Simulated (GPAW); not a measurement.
# GaSb (F-43m) in GPAW: a series of runs

The runs below take GaSb through relaxation of cell and atoms, with PBEsol.

All numbers are computed with GPAW 26.7.0; they aren't measurements. Logs are shortened: lines on timing, memory, paths and dates and some standing lists are left out, and cuts for length are marked. The log counts tension as positive stress, the text compression.

## 1. Starting point

It takes space group F-43m (No. 216, cubic). The conventional cell has a = 6.118 Å, b = 6.118 Å, c = 6.118 Å, α = 90.00°, β = 90.00°, γ = 90.00°. Sb (site symmetry -43m) has 4 Ga at 2.65 Å as nearest neighbours. Ga (site symmetry -43m) is surrounded by 4 Sb at 2.65 Å.

## 2. Relaxation of cell and atoms, PBEsol, target pressure 20 GPa, at which the enthalpy is minimised

Input file run.py:

```python
from ase import Atoms
from ase.filters import FrechetCellFilter
from ase.io import write
from ase.optimize import BFGS
from ase.units import GPa
from gpaw import GPAW, PW, setup_paths

setup_paths.insert(0, '.')

atoms = Atoms(['Sb', 'Ga'],
              cell=[[0.0, 3.059, 3.059],
                    [3.059, 0.0, 3.059],
                    [3.059, 3.059, 0.0]],
              scaled_positions=[[0.75, 0.75, 0.75],
                                [0.0, 0.0, 0.0]],
              pbc=True)

calc = GPAW(mode=PW(600),
            xc='PBEsol',
            kpts={'size': (8, 8, 8), 'gamma': True},
            occupations={'name': 'fermi-dirac', 'width': 0.05},
            nbands=18,
            convergence={'density': 1e-05, 'forces': 0.0001},
            maxiter=150,
            txt='gpaw.txt')
atoms.calc = calc
opt = BFGS(FrechetCellFilter(atoms, scalar_pressure=20 * GPa), trajectory='relax.traj', logfile='-')
done = opt.run(fmax=0.02, steps=60)
calc.write('gs.gpw')
write('result.traj', atoms)
print('Converged:', done)
print('Cell:', atoms.cell.cellpar().round(4))
print('Volume:', round(atoms.get_volume(), 4))
print(atoms.get_scaled_positions().round(5))
```

Potentials or basis: PAW data sets generated in the run's folder for this functional, pw.

Started as:

```
gpaw-setup -f PBEsol Ga Sb
OMP_NUM_THREADS=1 python run.py
```

gpaw.txt:

```text
__  _  _
 | _ |_)|_||  |
 |__||  | ||/\| - 26.7.0

Input parameters:
  mode=PW(ecut=600.0),
  convergence={'density': 1e-05, 'forces': 0.0001},
  kpts=MonkhorstPack(size=(8, 8, 8), gamma=True),
  maxiter=150,
  nbands=18,
  occupations=Occupations(name='fermi-dirac', width=0.05),
  xc=XC(name='PBEsol')

Diagonalizing LCAO Hamiltonian
Converting LCAO to pw mode

                     Sb

       Ga

Atoms  # Å, Bohr magnetons
|   | symbol |        x |        y |        z |    initial magnetic moments |
|---|--------|----------|----------|----------|-----------------------------|
| 0 |     Sb | 4.588500 | 4.588500 | 4.588500 | ( 0.0000,  0.0000,  0.0000) |
| 1 |     Ga | 0.000000 | 0.000000 | 0.000000 | ( 0.0000,  0.0000,  0.0000) |

Unit cell  # Å
| periodic |        x |        y |        z |  lengths |    angles |
|----------|----------|----------|----------|----------|-----------|
|      yes | 0.000000 | 3.059000 | 3.059000 | 4.326079 | 60.000000 |
|      yes | 3.059000 | 0.000000 | 3.059000 | 4.326079 | 60.000000 |
|      yes | 3.059000 | 3.059000 | 0.000000 | 4.326079 | 60.000000 |

Number of symmetries: 24
Symmetry operations  # r_c * U_cc + t_c -> r_c
|    | kind |            matrix            |
|----|------|------------------------------|
|  0 |  E   |  1, 0, 0,  0, 1, 0,  0, 0, 1 |
|  1 |  σ   |  1, 0, 0,  0, 0, 1,  0, 1, 0 |
|  2 |  σ   |  1, 0,-1,  0, 1,-1,  0, 0,-1 |
|  3 |  C3  |  1, 0,-1,  0, 0,-1,  0, 1,-1 |
|  4 |  C3  |  1,-1, 0,  0,-1, 1,  0,-1, 0 |
|  5 |  σ   |  1,-1, 0,  0,-1, 0,  0,-1, 1 |
|  6 |  σ   |  0, 1, 0,  1, 0, 0,  0, 0, 1 |
|  7 |  C3  |  0, 1, 0,  0, 0, 1,  1, 0, 0 |
|  8 |  C2  |  0, 1,-1,  1, 0,-1,  0, 0,-1 |
[... 188 lines left out ...]
|          4 |       -23.931 |     2.000 |
|          5 |        -6.732 |     2.000 |
|          6 |         4.736 |     1.588 |
|          7 |         4.736 |     1.588 |
[... 8 lines left out ...]
|         16 |        14.183 |     0.000 |
|         17 |        14.183 |     0.000 |

No gap
No difference between direct/indirect transitions

Stress tensor  # eV/Ang^3
|         x |         y |         z |
|-----------|-----------|-----------|
|  0.000833 | -0.000000 | -0.000000 |
| -0.000000 |  0.000833 | -0.000000 |
| -0.000000 | -0.000000 |  0.000833 |
[... 36 lines left out ...]
|  6 |  σ   |  0, 1, 0,  1, 0, 0,  0, 0, 1 |
|  7 |  C3  |  0, 1, 0,  0, 0, 1,  1, 0, 0 |
|  8 |  C2  |  0, 1,-1,  1, 0,-1,  0, 0,-1 |
[... 210 lines left out ...]
Stress tensor  # eV/Ang^3
|         x |         y |         z |
|-----------|-----------|-----------|
| -0.029113 |  0.000000 | -0.000000 |
|  0.000000 | -0.029113 |  0.000000 |
| -0.000000 |  0.000000 | -0.029113 |

Forces  # eV/Ang
|        x |        y |        z |
|----------|----------|----------|
|  0.00000 |  0.00000 |  0.00000 |  # Sb   0
| -0.00000 | -0.00000 | -0.00000 |  # Ga   1

Interpolating wave functions to new cell

                    Sb

       Ga

Atoms  # Å, Bohr magnetons
|   | symbol |         x |         y |         z |    initial magnetic moments |
|---|--------|-----------|-----------|-----------|-----------------------------|
| 0 |     Sb |  4.205532 |  4.205532 |  4.205532 | ( 0.0000,  0.0000,  0.0000) |
| 1 |     Ga | -0.000000 | -0.000000 | -0.000000 | ( 0.0000,  0.0000,  0.0000) |

Unit cell  # Å
| periodic |        x |         y |         z |  lengths |    angles |
|----------|----------|-----------|-----------|----------|-----------|
|      yes | 0.000000 |  2.803688 |  2.803688 | 3.965014 | 60.000000 |
|      yes | 2.803688 | -0.000000 |  2.803688 | 3.965014 | 60.000000 |
|      yes | 2.803688 |  2.803688 | -0.000000 | 3.965014 | 60.000000 |

Number of symmetries: 24
Symmetry operations  # r_c * U_cc + t_c -> r_c
|    | kind |            matrix            |
|----|------|------------------------------|
|  0 |  E   |  1, 0, 0,  0, 1, 0,  0, 0, 1 |
|  1 |  σ   |  1, 0, 0,  0, 0, 1,  0, 1, 0 |
|  2 |  σ   |  1, 0,-1,  0, 1,-1,  0, 0,-1 |
|  3 |  C3  |  1, 0,-1,  0, 0,-1,  0, 1,-1 |
|  4 |  C3  |  1,-1, 0,  0,-1, 1,  0,-1, 0 |
|  5 |  σ   |  1,-1, 0,  0,-1, 0,  0,-1, 1 |
|  6 |  σ   |  0, 1, 0,  1, 0, 0,  0, 0, 1 |
|  7 |  C3  |  0, 1, 0,  0, 0, 1,  1, 0, 0 |
|  8 |  C2  |  0, 1,-1,  1, 0,-1,  0, 0,-1 |
[... 230 lines left out ...]
Atoms  # Å, Bohr magnetons
|   | symbol |         x |         y |         z |    initial magnetic moments |
|---|--------|-----------|-----------|-----------|-----------------------------|
| 0 |     Sb |  4.261880 |  4.261880 |  4.261880 | ( 0.0000,  0.0000,  0.0000) |
| 1 |     Ga | -0.000000 | -0.000000 | -0.000000 | ( 0.0000,  0.0000,  0.0000) |

Unit cell  # Å
| periodic |        x |         y |        z |  lengths |    angles |
|----------|----------|-----------|----------|----------|-----------|
|      yes | 0.000000 |  2.841254 | 2.841254 | 4.018139 | 60.000000 |
|      yes | 2.841254 | -0.000000 | 2.841254 | 4.018139 | 60.000000 |
|      yes | 2.841254 |  2.841254 | 0.000000 | 4.018139 | 60.000000 |

Number of symmetries: 24
Symmetry operations  # r_c * U_cc + t_c -> r_c
|    | kind |            matrix            |
|----|------|------------------------------|
|  0 |  E   |  1, 0, 0,  0, 1, 0,  0, 0, 1 |
|  1 |  σ   |  1, 0, 0,  0, 0, 1,  0, 1, 0 |
|  2 |  σ   |  1, 0,-1,  0, 1,-1,  0, 0,-1 |
|  3 |  C3  |  1, 0,-1,  0, 0,-1,  0, 1,-1 |
|  4 |  C3  |  1,-1, 0,  0,-1, 1,  0,-1, 0 |
|  5 |  σ   |  1,-1, 0,  0,-1, 0,  0,-1, 1 |
|  6 |  σ   |  0, 1, 0,  1, 0, 0,  0, 0, 1 |
|  7 |  C3  |  0, 1, 0,  0, 0, 1,  1, 0, 0 |
|  8 |  C2  |  0, 1,-1,  1, 0,-1,  0, 0,-1 |
[... 229 lines left out ...]
Atoms  # Å, Bohr magnetons
|   | symbol |         x |         y |         z |    initial magnetic moments |
|---|--------|-----------|-----------|-----------|-----------------------------|
| 0 |     Sb |  4.255321 |  4.255321 |  4.255321 | ( 0.0000,  0.0000,  0.0000) |
| 1 |     Ga | -0.000000 | -0.000000 | -0.000000 | ( 0.0000,  0.0000,  0.0000) |

Unit cell  # Å
| periodic |        x |         y |        z |  lengths |    angles |
|----------|----------|-----------|----------|----------|-----------|
|      yes | 0.000000 |  2.836881 | 2.836881 | 4.011956 | 60.000000 |
|      yes | 2.836881 | -0.000000 | 2.836881 | 4.011956 | 60.000000 |
|      yes | 2.836881 |  2.836881 | 0.000000 | 4.011956 | 60.000000 |

Number of symmetries: 24
Symmetry operations  # r_c * U_cc + t_c -> r_c
|    | kind |            matrix            |
|----|------|------------------------------|
|  0 |  E   |  1, 0, 0,  0, 1, 0,  0, 0, 1 |
|  1 |  σ   |  1, 0, 0,  0, 0, 1,  0, 1, 0 |
|  2 |  σ   |  1, 0,-1,  0, 1,-1,  0, 0,-1 |
|  3 |  C3  |  1, 0,-1,  0, 0,-1,  0, 1,-1 |
|  4 |  C3  |  1,-1, 0,  0,-1, 1,  0,-1, 0 |
|  5 |  σ   |  1,-1, 0,  0,-1, 0,  0,-1, 1 |
|  6 |  σ   |  0, 1, 0,  1, 0, 0,  0, 0, 1 |
|  7 |  C3  |  0, 1, 0,  0, 0, 1,  1, 0, 0 |
|  8 |  C2  |  0, 1,-1,  1, 0,-1,  0, 0,-1 |
[... 215 lines left out ...]
Forces  # eV/Ang
|        x |        y |       z |
|----------|----------|---------|
|  0.00000 | -0.00000 | 0.00000 |  # Sb   0
| -0.00000 |  0.00000 | 0.00000 |  # Ga   1

# Writing to gs.gpw (mode='')
```

Run time: 2.7 min. Hardware: 1 thread of Intel Xeon at 2.50GHz (Skylake/Cascade Lake), shared host; peak memory 0.24 GiB.

Results:

| Item | Value |
| --- | --- |
| Free energy | -7.8634 eV |
| Relaxed volume | 22.83 Å³/atom |
| Relaxed cell | a = 4.012 Å, b = 4.012 Å, c = 4.012 Å, α = 60.00°, β = 60.00°, γ = 60.00° |
| Space group after relaxing (to 0.05 Å) | F-43m (No. 216) |
| Energy change on relaxing (the enthalpy is what falls) | +288.8 meV/atom |
| Ionic steps | 5 |
| Pressure after relaxing | 20.0 GPa |
| Band gap on the k mesh | 0.45 eV, indirect (least direct gap 1.80 eV) |

Step by step:
```
step  energy change (eV)  largest force (eV/Å)  pressure (GPa)  volume (Å³)
   1              0.0000                0.0000           -0.13        57.25
   2              0.0554                0.0000            4.66        53.00
   3              0.8000                0.0000           25.10        44.08
   4              0.5516                0.0000           19.36        45.87
   5              0.5776                0.0000           19.98        45.66
```

Final structure:
```
Sb Ga
1.0
     0.00000    2.83688    2.83688
     2.83688    0.00000    2.83688
     2.83688    2.83688    0.00000
Sb Ga
1 1
Direct
  0.75000 0.75000 0.75000
  0.00000 0.00000 0.00000
```

Levels at points of the mesh, in eV from the valence-band top:
```csv
k point,band 6,band 7,band 8,band 9,band 10,band 11,band 12,band 13
"(0.00, 0.00, 0.00)",-13.29,0.00,0.00,0.00,1.80,2.71,2.71,2.71
"(0.50, 0.50, 0.00)",-9.96,-7.96,-3.48,-3.48,0.52,0.67,10.32,10.32
"(0.50, 0.50, 0.50)",-11.11,-7.70,-1.57,-1.57,0.94,3.70,3.70,6.09
```

Caveat: the real-space grid changes only in steps as the cell moves; the volume moved by over 15 % at a fixed basis, so the end points are rough; spin-orbit coupling is left out, which moves the levels of the heavy elements. A hybrid or GW would open this gap; PBEsol tends to underestimate it.

## 3. Relaxation of cell and atoms, PBEsol, target pressure 30 GPa, at which the enthalpy is minimised

run.py: that of step 2 with these lines changed.

```diff
@@ -26,3 +26,3 @@
 atoms.calc = calc
-opt = BFGS(FrechetCellFilter(atoms, scalar_pressure=20 * GPa), trajectory='relax.traj', logfile='-')
+opt = BFGS(FrechetCellFilter(atoms, scalar_pressure=30 * GPa), trajectory='relax.traj', logfile='-')
 done = opt.run(fmax=0.02, steps=60)
```

Potentials or basis: PAW data sets generated in the run's folder for this functional, pw.

Started as:

```
gpaw-setup -f PBEsol Ga Sb
OMP_NUM_THREADS=1 python run.py
```

gpaw.txt:

```text
__  _  _
 | _ |_)|_||  |
 |__||  | ||/\| - 26.7.0

Input parameters:
  mode=PW(ecut=600.0),
  convergence={'density': 1e-05, 'forces': 0.0001},
  kpts=MonkhorstPack(size=(8, 8, 8), gamma=True),
  maxiter=150,
  nbands=18,
  occupations=Occupations(name='fermi-dirac', width=0.05),
  xc=XC(name='PBEsol')

Diagonalizing LCAO Hamiltonian
Converting LCAO to pw mode

                     Sb

       Ga

Atoms  # Å, Bohr magnetons
|   | symbol |        x |        y |        z |    initial magnetic moments |
|---|--------|----------|----------|----------|-----------------------------|
| 0 |     Sb | 4.588500 | 4.588500 | 4.588500 | ( 0.0000,  0.0000,  0.0000) |
| 1 |     Ga | 0.000000 | 0.000000 | 0.000000 | ( 0.0000,  0.0000,  0.0000) |

Unit cell  # Å
| periodic |        x |        y |        z |  lengths |    angles |
|----------|----------|----------|----------|----------|-----------|
|      yes | 0.000000 | 3.059000 | 3.059000 | 4.326079 | 60.000000 |
|      yes | 3.059000 | 0.000000 | 3.059000 | 4.326079 | 60.000000 |
|      yes | 3.059000 | 3.059000 | 0.000000 | 4.326079 | 60.000000 |

Number of symmetries: 24
[... 751 lines left out ...]
| 0 |     Sb |  4.172496 |  4.172496 | 4.172496 | ( 0.0000,  0.0000,  0.0000) |
| 1 |     Ga | -0.000000 | -0.000000 | 0.000000 | ( 0.0000,  0.0000,  0.0000) |

Unit cell  # Å
| periodic |        x |        y |         z |  lengths |    angles |
|----------|----------|----------|-----------|----------|-----------|
|      yes | 0.000000 | 2.781664 |  2.781664 | 3.933867 | 60.000000 |
|      yes | 2.781664 | 0.000000 |  2.781664 | 3.933867 | 60.000000 |
|      yes | 2.781664 | 2.781664 | -0.000000 | 3.933867 | 60.000000 |

Number of symmetries: 24
Symmetry operations  # r_c * U_cc + t_c -> r_c
|    | kind |            matrix            |
|----|------|------------------------------|
|  0 |  E   |  1, 0, 0,  0, 1, 0,  0, 0, 1 |
|  1 |  σ   |  1, 0, 0,  0, 0, 1,  0, 1, 0 |
|  2 |  σ   |  1, 0,-1,  0, 1,-1,  0, 0,-1 |
|  3 |  C3  |  1, 0,-1,  0, 0,-1,  0, 1,-1 |
|  4 |  C3  |  1,-1, 0,  0,-1, 1,  0,-1, 0 |
|  5 |  σ   |  1,-1, 0,  0,-1, 0,  0,-1, 1 |
|  6 |  σ   |  0, 1, 0,  1, 0, 0,  0, 0, 1 |
|  7 |  C3  |  0, 1, 0,  0, 0, 1,  1, 0, 0 |
|  8 |  C2  |  0, 1,-1,  1, 0,-1,  0, 0,-1 |
[... 227 lines left out ...]
       Ga

Atoms  # Å, Bohr magnetons
|   | symbol |         x |         y |        z |    initial magnetic moments |
|---|--------|-----------|-----------|----------|-----------------------------|
| 0 |     Sb |  4.163928 |  4.163928 | 4.163928 | ( 0.0000,  0.0000,  0.0000) |
| 1 |     Ga | -0.000000 | -0.000000 | 0.000000 | ( 0.0000,  0.0000,  0.0000) |

Unit cell  # Å
| periodic |        x |        y |        z |  lengths |    angles |
|----------|----------|----------|----------|----------|-----------|
|      yes | 0.000000 | 2.775952 | 2.775952 | 3.925789 | 60.000000 |
|      yes | 2.775952 | 0.000000 | 2.775952 | 3.925789 | 60.000000 |
|      yes | 2.775952 | 2.775952 | 0.000000 | 3.925789 | 60.000000 |

Number of symmetries: 24
Symmetry operations  # r_c * U_cc + t_c -> r_c
|    | kind |            matrix            |
|----|------|------------------------------|
|  0 |  E   |  1, 0, 0,  0, 1, 0,  0, 0, 1 |
|  1 |  σ   |  1, 0, 0,  0, 0, 1,  0, 1, 0 |
|  2 |  σ   |  1, 0,-1,  0, 1,-1,  0, 0,-1 |
|  3 |  C3  |  1, 0,-1,  0, 0,-1,  0, 1,-1 |
|  4 |  C3  |  1,-1, 0,  0,-1, 1,  0,-1, 0 |
|  5 |  σ   |  1,-1, 0,  0,-1, 0,  0,-1, 1 |
|  6 |  σ   |  0, 1, 0,  1, 0, 0,  0, 0, 1 |
|  7 |  C3  |  0, 1, 0,  0, 0, 1,  1, 0, 0 |
|  8 |  C2  |  0, 1,-1,  1, 0,-1,  0, 0,-1 |
[... 215 lines left out ...]
Forces  # eV/Ang
|        x |        y |       z |
|----------|----------|---------|
| -0.00000 |  0.00000 | 0.00000 |  # Sb   0
|  0.00000 | -0.00000 | 0.00000 |  # Ga   1

# Writing to gs.gpw (mode='')
```

Wall time 2.4 min (1 thread of Intel Xeon at 2.50GHz (Skylake/Cascade Lake), shared host); peak memory 0.23 GiB.

Results:

| Item | Value |
| --- | --- |
| Free energy | -7.4187 eV |
| Relaxed volume | 21.39 Å³/atom |
| Relaxed cell | a = 3.926 Å, b = 3.926 Å, c = 3.926 Å, α = 60.00°, β = 60.00°, γ = 60.00° |
| Space group after relaxing (to 0.05 Å) | F-43m (No. 216) |
| Energy change on relaxing (the enthalpy is what falls) | +511.2 meV/atom |
| Ionic steps | 5 |
| Pressure after relaxing | 30.0 GPa |
| Band gap on the k mesh | 0.29 eV, indirect (least direct gap 2.34 eV) |

The path:
```csv
step,energy change (eV),largest force (eV/Å),pressure (GPa),volume (Å³)
1,0.0000,0.0000,-0.13,57.25
2,0.1322,0.0000,7.76,51.01
3,1.4290,0.0000,38.47,40.87
4,0.9737,0.0000,28.91,43.05
5,1.0224,0.0000,29.96,42.78
```

Final structure:
```cif
data_structure
_symmetry_space_group_name_H-M 'P 1'
_symmetry_Int_Tables_number 1
_cell_length_a 3.9258
_cell_length_b 3.9258
_cell_length_c 3.9258
_cell_angle_alpha 60.000
_cell_angle_beta 60.000
_cell_angle_gamma 60.000
_cell_volume 42.78
loop_
_atom_site_label
_atom_site_type_symbol
_atom_site_fract_x
_atom_site_fract_y
_atom_site_fract_z
_atom_site_occupancy
Sb1 Sb 0.75000 0.75000 0.75000 1
Ga1 Ga 0.00000 0.00000 0.00000 1
```

Caveat: the real-space grid changes only in steps as the cell moves; the volume moved by over 15 % at a fixed basis, so the end points are rough; spin-orbit coupling is left out, which moves the levels of the heavy elements. A hybrid or GW would open this gap; PBEsol tends to underestimate it.
